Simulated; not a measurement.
## Band structure of LaAs

```
La As
1.0
     0.00000    3.06250    3.06250
     3.06250    0.00000    3.06250
     3.06250    3.06250    0.00000
La As
1 1
Direct
  0.00000 0.00000 0.00000
  0.50000 0.50000 0.50000
```

Atoms are numbered in the order listed.

The cell is COD entry 9008656, as deposited and not checked against the literature; nothing was relaxed.

The calculation used DFT, PBE, all-electron LAPW, Dirac equation with spin-orbit coupling.

The runs use a Γ-centred 12×12×12 k mesh, Fermi–Dirac smearing of 0.05 eV, basis error target 1 meV/atom, no spin polarisation.

Points in fractions of the reciprocal vectors of this cell: Γ (0, 0, 0), X (0.5, 0, 0.5), U (0.625, 0.25, 0.625), K (0.375, 0.375, 0.75), L (0.5, 0.5, 0.5), W (0.5, 0.25, 0.75). The path joins them by straight lines in the order Γ–X–U–K–Γ–L–W–X; legs that retrace an earlier one aren't tabulated. Energies are in eV from the Fermi level.

Question: Is there a gap?

Answer: None at this level of theory (metallic, semimetallic, or a small gap that the functional closes).

Question: List the levels between -5 and 2.5 eV at the symmetry points.

Answer: 
Γ: -0.13 (×2), 0.15 (×4), 1.58 (×4), 1.67 (×2), 2.36 (×2)
X: -1.16 (×2), -0.37 (×2), -0.20 (×2), -0.08 (×2)
U: -1.79 (×2), -1.22 (×2), -1.02 (×2), 1.24 (×2)
K: -1.79 (×2), -1.22 (×2), -1.02 (×2), 1.24 (×2)
L: -3.25 (×2), -1.83 (×2), -1.74 (×2), 2.24 (×2), 2.47 (×2)
W: -1.81 (×2), -1.25 (×2), -1.12 (×2), 2.04 (×4)

Cost: the run behind this (2 atoms in its input) took 3.4 min (wall time) on one thread (processor not recorded). The program was a development build.
